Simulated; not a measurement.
# NMR crystallography of Ba3Ga2S6: given against relaxed positions

Start: a measured structure from the Crystallography Open Database (COD), taken as it stands.

Space group C2/c (No. 15); a = 9.0890, b = 14.4770, c = 9.0280 Å, β = 91.81°.

```
site  Wyckoff  site symmetry       x       y       z
 Ba1       8f              1  0.4040  0.8612  0.4901
 Ba5       4e              2  0.5000  0.5369  0.2500
  Ga       8f              1  0.8180  0.1628  0.9303
 S11       8f              1  0.5619  0.6414  0.9560
 S15       8f              1  0.3194  0.9524  0.1662
 S19       8f              1  0.7268  0.8070  0.6689
```

One atom of each set is listed; the run and its k-mesh use a cell of 22 atoms with edges of 8.55, 8.55, 9.03 Å.

The numbers come from a DFT calculation (PBE, plane waves and PAW, scalar-relativistic, 420 eV cutoff, Γ-centred 4×4×3 k-points, Fermi–Dirac smearing 0.02 eV).

The largest force at the start is 0.19 eV/Å. Relaxing the ions at fixed cell moves them by 0.039 Å at most (atom 20, S) and 0.025 Å rms.

```json
{"site": "Ba1", "moved (Å)": "0.018", "first shell before": "7 S at 3.12–3.43 Å", "first shell after": "7 S at 3.11–3.40 Å", "V_zz before (10²¹ V/m²)": "6.90", "η before": "0.39"}
{"site": "Ba5", "moved (Å)": "0.017", "first shell before": "8 S at 3.12–3.42 Å", "first shell after": "8 S at 3.12–3.45 Å", "V_zz before (10²¹ V/m²)": "8.04", "η before": "0.78"}
{"site": "Ga", "moved (Å)": "0.007", "first shell before": "4 S at 2.24–2.37 Å", "first shell after": "4 S at 2.25–2.38 Å", "V_zz before (10²¹ V/m²)": "5.57", "η before": "0.78"}
{"site": "S11", "moved (Å)": "0.021", "first shell before": "1 Ga at 2.24 Å", "first shell after": "1 Ga at 2.26 Å", "V_zz before (10²¹ V/m²)": "10.08", "η before": "0.28"}
{"site": "S15", "moved (Å)": "0.031", "first shell before": "1 Ga at 2.24 Å", "first shell after": "1 Ga at 2.25 Å", "V_zz before (10²¹ V/m²)": "10.08", "η before": "0.03"}
{"site": "S19", "moved (Å)": "0.039", "first shell before": "2 Ga at 2.30–2.37 Å, angle 83°", "first shell after": "2 Ga at 2.32–2.38 Å, angle 83°", "V_zz before (10²¹ V/m²)": "-8.35", "η before": "0.28"}
```

Q: What are V_zz and η after the relaxation?

A: 

```tsv
site	V_zz after	η after	change of V_zz
Ba1	7.01	0.41	+0.11
Ba5	7.98	0.82	-0.06
Ga	5.34	0.84	-0.23
S11	10.31	0.27	+0.23
S15	10.44	0.03	+0.36
S19	-8.62	0.25	-0.27
```

The largest change of V_zz is on S15, from 10.08 to 10.44. The whole tensor moves most on Ba1, by 0.63 along its most changed direction. In per cent, |V_zz| changes by -1 to +2 on Ba, -4 on Ga, +2 to +4 on S (all sites that start above 0.5).

Without spin–orbit coupling (the program notes it for Ba) the gradients can shift by some per cent, and by up to a factor of two, as the program warns.

Of two timed runs behind this (inputs of 22 atoms), the shorter needed 1.9 min of wall time and the longer 4.4 min, on one thread of Arm Neoverse V2. Launch command: `dft run input.yaml --threads 1 --pin off --max-ram 3072MiB --backend cpu --events-out ev --progress --plain --runs-dir out`. The hosts were shared, so the times are rough. The program was a development build.
